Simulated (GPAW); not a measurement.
# LuN (Fm-3m) in GPAW: convergence with smearing width (eV)

Aim: find how far smearing width (eV) must go before the results for LuN settle, at LDA. This setting moves, with any that are tied to it; all else stays.

All numbers are computed with GPAW 26.7.0; they aren't measurements. Logs are shortened: lines on timing, memory, paths and dates and some standing lists are left out, and cuts for length are marked. The log counts tension as positive stress, the text compression.

### 1 Starting point

The structure is cubic, space group Fm-3m (No. 225). Conventional cell: a = 4.766 Å, b = 4.766 Å, c = 4.766 Å, α = 90.00°, β = 90.00°, γ = 90.00°. Around Lu (site symmetry m-3m) lie 6 N at 2.38 Å. Around N (site symmetry m-3m) lie 6 Lu at 2.38 Å.

### 2 With smearing width (eV) 0.5

run.py

```python
from ase.dft.bandgap import bandgap
from ase.io import read, write
from ase.units import GPa
from gpaw import GPAW, PW

atoms = read('LuN.xyz')

calc = GPAW(mode=PW(800),
            xc='LDA',
            kpts={'size': (7, 7, 7), 'gamma': True},
            occupations={'name': 'methfessel-paxton', 'order': 0, 'width': 0.5},
            nbands=29,
            convergence={'density': 1e-05, 'energy': 1e-05},
            maxiter=100,
            txt='gpaw.txt')
atoms.calc = calc
energy = atoms.get_potential_energy()
forces = atoms.get_forces()
stress = atoms.get_stress()
calc.write('gs.gpw')
write('result.traj', atoms)
print(f'Energy: {energy:.6f} eV')
print('Forces (eV/A):')
print(forces.round(4))
print('Stress (GPa):', (stress / GPa).round(3))
print('Fermi level:', round(calc.get_fermi_level(), 4), 'eV')
print(f'Gap: {bandgap(calc)[0]:.4f} eV, direct: {bandgap(calc, direct=True)[0]:.4f} eV')
```

LuN.xyz

```xyz
2
Lattice="0.0000000000 2.3830000000 2.3830000000 2.3830000000 0.0000000000 2.3830000000 2.3830000000 2.3830000000 0.0000000000" Properties=species:S:1:pos:R:3 pbc="T T T"
Lu     0.0000000000      0.0000000000      0.0000000000
N      2.3830000000      2.3830000000      2.3830000000
```

Potentials or basis: the program's PAW data sets (release 1.2.1) made for this functional, pw.

Launch:

```console
OMP_NUM_THREADS=1 python run.py
```

gpaw.txt:

```text
__  _  _
 | _ |_)|_||  |
 |__||  | ||/\| - 26.7.0

Input parameters:
  mode=PW(ecut=800.0),
  convergence={'density': 1e-05, 'energy': 1e-05},
  kpts=MonkhorstPack(size=(7, 7, 7), gamma=True),
  maxiter=100,
  nbands=29,
  occupations=Occupations(name='methfessel-paxton', order=0, width=0.5),
  xc=XC(name='LDA')

Diagonalizing LCAO Hamiltonian
Converting LCAO to pw mode

               N

       Lu

Atoms  # Å, Bohr magnetons
|   | symbol |        x |        y |        z |    initial magnetic moments |
|---|--------|----------|----------|----------|-----------------------------|
| 0 |     Lu | 0.000000 | 0.000000 | 0.000000 | ( 0.0000,  0.0000,  0.0000) |
| 1 |      N | 2.383000 | 2.383000 | 2.383000 | ( 0.0000,  0.0000,  0.0000) |

Unit cell  # Å
| periodic |        x |        y |        z |  lengths |    angles |
|----------|----------|----------|----------|----------|-----------|
|      yes | 0.000000 | 2.383000 | 2.383000 | 3.370071 | 60.000000 |
|      yes | 2.383000 | 0.000000 | 2.383000 | 3.370071 | 60.000000 |
|      yes | 2.383000 | 2.383000 | 0.000000 | 3.370071 | 60.000000 |

Number of symmetries: 48
Symmetry operations  # r_c * U_cc + t_c -> r_c
|    | kind |            matrix            |
|----|------|------------------------------|
|  0 |  σ   |  1, 0, 0,  1, 0,-1,  1,-1, 0 |
|  1 |  C2  |  1, 0, 0,  1,-1, 0,  1, 0,-1 |
|  2 |  E   |  1, 0, 0,  0, 1, 0,  0, 0, 1 |
|  3 |  σ   |  1, 0, 0,  0, 0, 1,  0, 1, 0 |
|  4 |  C4  |  1, 0,-1,  1, 0, 0,  1,-1, 0 |
|  5 |  S6  |  1, 0,-1,  1,-1, 0,  1, 0, 0 |
|  6 |  σ   |  1, 0,-1,  0, 1,-1,  0, 0,-1 |
|  7 |  C3  |  1, 0,-1,  0, 0,-1,  0, 1,-1 |
|  8 |  S6  |  1,-1, 0,  1, 0, 0,  1, 0,-1 |
|  9 |  C4  |  1,-1, 0,  1, 0,-1,  1, 0, 0 |
| 10 |  C3  |  1,-1, 0,  0,-1, 1,  0,-1, 0 |
| 11 |  σ   |  1,-1, 0,  0,-1, 0,  0,-1, 1 |
| 12 |  σ   |  0, 1, 0,  1, 0, 0,  0, 0, 1 |
| 13 |  C4  |  0, 1, 0,  0, 1,-1, -1, 1, 0 |
| 14 |  C3  |  0, 1, 0,  0, 0, 1,  1, 0, 0 |
| 15 |  S6  |  0, 1, 0, -1, 1, 0,  0, 1,-1 |
| 16 |  C2  |  0, 1,-1,  1, 0,-1,  0, 0,-1 |
[... 138 lines left out ...]
  MSR1-Mixer
  Pratt-step length: 0.05
  Maximum mixing coefficient: 0.75
  Old densities: 10
  SVD Regularization: 0.005
  Good broyden scale: 1.0
  Trust region scale: 1.0
  Backstep threshold: 4.0
  History deletion threshold: 6.0
  Fourier metric: weight=20.0, sigma=0.015

occupation numbers:
  Methfessel-Paxton:
    width: 0.5000  # eV
    order: 0

poisson solver:
  ecut: 6400.0  # eV

xc functional:
  name: None

convergence criteria:
- Maximum integral of absolute [dens]ity change: 1e-05 electrons / valence electron
- Maximum [total energy] change in last 3 cyles: 1e-05 eV / valence electron
- Maximum integral of absolute [eigenst]ate change: 4e-08 eV^2 / valence electron
maximum number of iterations: 100

SCF iterations
|iter     | |      energy | eigst |  dens |
|---------|-|-------------|-------|-------|
|iter:   1| |  -19.949359 | -0.76 |       |
|iter:   2| |  -19.243744 | -2.81 | -1.10 |
|iter:   3| |  -17.801759 | -1.91 | -1.16 |
|iter:   4| |  -17.785030 | -3.18 | -1.78 |
|iter:   5| |  -17.779359 | -3.62 | -1.96 |
|iter:   6| |  -17.779170 | -4.79 | -3.09 |
|iter:   7| |  -17.779194c| -6.22 | -3.30 |
|iter:   8| |  -17.779202c| -6.54 | -3.55 |
|iter:   9| |  -17.779203c| -7.69c| -4.67 |
|iter:  10| |  -17.779203c| -7.46c| -5.18c|

Converged in 10 steps
Energy contributions relative to reference atoms: (reference = -397518.033518)

Energy contributions:
  Kinetic:           2.906798
  Coulomb:          -3.733996
  Zero:             -0.046263
  External:          0.000000
  Xc:              -16.897316
  Entropy:          -0.016852
  Spinorbit:         0.000000
  ----------------------------
  Free energy:     -17.787629
  Extrapolated:    -17.779203

dipole moment: (-21.834922, -21.834922, -21.834922)  # |e|*Ang

Fermi level: 10.144
Eigenvalues  # (at kpt = [0.000, 0.000, 0.000])
| band index |      eig [eV] | occ [0-2] |
|------------|---------------|-----------|
|          0 |       -44.517 |     2.000 |
|        ... |               |           |
|          7 |         6.485 |     2.000 |
|          8 |         6.665 |     2.000 |
|          9 |         6.840 |     2.000 |
|         10 |         6.840 |     2.000 |
|         11 |         6.840 |     2.000 |
|         12 |        10.138 |     1.015 |
[... 8 lines left out ...]
|         21 |        21.819 |     0.000 |
|         22 |        35.486 |     0.000 |
|        ... |               |           |
|         28 |        38.640 |     0.000 |

No gap
No difference between direct/indirect transitions

Forces  # eV/Ang
|       x |        y |        z |
|---------|----------|----------|
| 0.00000 | -0.00000 | -0.00000 |  # Lu   0
| 0.00000 |  0.00000 |  0.00000 |  # N    1

Stress tensor  # eV/Ang^3
|        x |        y |        z |
|----------|----------|----------|
| 0.076359 | 0.000000 | 0.000000 |
| 0.000000 | 0.076359 | 0.000000 |
| 0.000000 | 0.000000 | 0.076359 |

# Writing to gs.gpw (mode='')
```

stdout:

```text
Energy: -17.779203 eV
Forces (eV/A):
[[ 0. -0. -0.]
 [ 0.  0.  0.]]
Stress (GPa): [12.234 12.234 12.234  0.     0.     0.   ]
Fermi level: 10.1442 eV
Gap: 0.0000 eV, direct: 0.0000 eV
```

It took 22 s on 1 thread of Arm Neoverse V1, shared host; peak memory 0.19 GiB.

What came out:

| Property | Result |
| --- | --- |
| Free energy | -17.7876 eV |
| Pressure | -12.2 GPa |
| Band gap on the k mesh | none (metal or under the smearing width) |

### 3 With smearing width (eV) 0.3

run.py: that of step 2 with these lines changed.

```diff
@@ -10,3 +10,3 @@
             kpts={'size': (7, 7, 7), 'gamma': True},
-            occupations={'name': 'methfessel-paxton', 'order': 0, 'width': 0.5},
+            occupations={'name': 'methfessel-paxton', 'order': 0, 'width': 0.3},
             nbands=29,
```

LuN.xyz is that of step 2.

Potentials or basis: the program's PAW data sets (release 1.2.1) made for this functional, pw.

Launch:

```console
OMP_NUM_THREADS=1 python run.py
```

Run time: 22 s. Hardware: 1 thread of Arm Neoverse V1, shared host; peak memory 0.19 GiB.

What came out:

```yaml
Free_energy: -17.7822 eV
Pressure: -12.2 GPa
Band_gap_on_the_k_mesh: none (metal or under the smearing width)
```

### 4 With smearing width (eV) 0.2

run.py: that of step 3 with these lines changed.

```diff
@@ -10,3 +10,3 @@
             kpts={'size': (7, 7, 7), 'gamma': True},
-            occupations={'name': 'methfessel-paxton', 'order': 0, 'width': 0.3},
+            occupations={'name': 'methfessel-paxton', 'order': 0, 'width': 0.2},
             nbands=29,
```

LuN.xyz is that of step 3.

Launch:

```console
OMP_NUM_THREADS=1 python run.py
```

It took 22 s on 1 thread of Arm Neoverse V1, shared host; peak memory 0.19 GiB.

It converged, with:

* Free energy: -17.7805 eV
* Pressure: -12.1 GPa
* Band gap on the k mesh: none (metal or under the smearing width)

### 5 With smearing width (eV) 0.15

run.py: that of step 4 with these lines changed.

```diff
@@ -10,3 +10,3 @@
             kpts={'size': (7, 7, 7), 'gamma': True},
-            occupations={'name': 'methfessel-paxton', 'order': 0, 'width': 0.2},
+            occupations={'name': 'methfessel-paxton', 'order': 0, 'width': 0.15},
             nbands=29,
```

LuN.xyz is that of step 4.

Launch:

```console
OMP_NUM_THREADS=1 python run.py
```

It took 22 s on 1 thread of Arm Neoverse V1, shared host; peak memory 0.19 GiB.

Results (log left out):

* Free energy: -17.7798 eV
* Pressure: -12.1 GPa
* Band gap on the k mesh: none (metal or under the smearing width)

### 6 With smearing width (eV) 0.1

run.py: that of step 5 with these lines changed.

```diff
@@ -10,3 +10,3 @@
             kpts={'size': (7, 7, 7), 'gamma': True},
-            occupations={'name': 'methfessel-paxton', 'order': 0, 'width': 0.15},
+            occupations={'name': 'methfessel-paxton', 'order': 0, 'width': 0.1},
             nbands=29,
```

LuN.xyz is that of step 5.

Potentials or basis: the program's PAW data sets (release 1.2.1) made for this functional, pw.

Launch:

```console
OMP_NUM_THREADS=1 python run.py
```

It took 23 s on 1 thread of Arm Neoverse V1, shared host; peak memory 0.19 GiB.

It converged, with:

* Free energy: -17.7791 eV
* Pressure: -12.2 GPa
* Band gap on the k mesh: none (metal or under the smearing width)

### 7 With smearing width (eV) 0.05

run.py: that of step 6 with these lines changed.

```diff
@@ -10,3 +10,3 @@
             kpts={'size': (7, 7, 7), 'gamma': True},
-            occupations={'name': 'methfessel-paxton', 'order': 0, 'width': 0.1},
+            occupations={'name': 'methfessel-paxton', 'order': 0, 'width': 0.05},
             nbands=29,
```

LuN.xyz is that of step 6.

Launch:

```console
OMP_NUM_THREADS=1 python run.py
```

Wall time 22 s (1 thread of Arm Neoverse V1, shared host); peak memory 0.19 GiB.

Results (log left out):

| Item | Value |
| --- | --- |
| Free energy | -17.7786 eV |
| Pressure | -12.2 GPa |
| Band gap on the k mesh | none (metal or under the smearing width) |

### 8 With smearing width (eV) 0.025

run.py: that of step 7 with these lines changed.

```diff
@@ -10,3 +10,3 @@
             kpts={'size': (7, 7, 7), 'gamma': True},
-            occupations={'name': 'methfessel-paxton', 'order': 0, 'width': 0.05},
+            occupations={'name': 'methfessel-paxton', 'order': 0, 'width': 0.025},
             nbands=29,
```

LuN.xyz is that of step 7.

Launch:

```console
OMP_NUM_THREADS=1 python run.py
```

Run time: 22 s. Hardware: 1 thread of Arm Neoverse V1, shared host; peak memory 0.19 GiB.

The run converged. Its results:

```yaml
Free_energy: -17.7783 eV
Pressure: -12.2 GPa
Band_gap_on_the_k_mesh: none (metal or under the smearing width)
```

### 9 With smearing width (eV) 0.01

run.py: that of step 8 with these lines changed.

```diff
@@ -10,3 +10,3 @@
             kpts={'size': (7, 7, 7), 'gamma': True},
-            occupations={'name': 'methfessel-paxton', 'order': 0, 'width': 0.025},
+            occupations={'name': 'methfessel-paxton', 'order': 0, 'width': 0.01},
             nbands=29,
```

LuN.xyz is that of step 8.

Potentials or basis: the program's PAW data sets (release 1.2.1) made for this functional, pw.

Launch:

```console
OMP_NUM_THREADS=1 python run.py
```

It took 22 s on 1 thread of Arm Neoverse V1, shared host; peak memory 0.19 GiB.

The run converged. Its results:

```yaml
Free_energy: -17.7782 eV
Pressure: -12.2 GPa
Band_gap_on_the_k_mesh: none (metal or under the smearing width)
```

### 10 The series at a glance

| smearing width (eV) | energy less the tightest run, at zero smearing (meV/atom) | pressure (GPa) | SCF cycles | CPU time (s) | peak memory (GiB) |
| --- | --- | --- | --- | --- | --- |
| 0.5 | -0.54 | -12.23 | 10 | 22 | 0.19 |
| 0.3 | -0.49 | -12.16 | 10 | 22 | 0.19 |
| 0.2 | -0.43 | -12.13 | 10 | 22 | 0.19 |
| 0.15 | -0.34 | -12.14 | 10 | 22 | 0.19 |
| 0.1 | -0.21 | -12.16 | 10 | 23 | 0.19 |
| 0.05 | -0.09 | -12.19 | 10 | 22 | 0.19 |
| 0.025 | -0.04 | -12.20 | 10 | 22 | 0.19 |
| 0.01 | 0.00 | -12.20 | 10 | 22 | 0.19 |

Against the tightest run, the energy stays within 1 meV/atom from 0.5 on; the pressure stays within 0.1 GPa from 0.5 on. Narrower smearing needs a denser k mesh, so at a fixed mesh the narrowest width isn't the most accurate. The tightest run that finished is the yardstick and may itself not be fully converged.

Caveats: one-centre terms of the f shell are cut off.
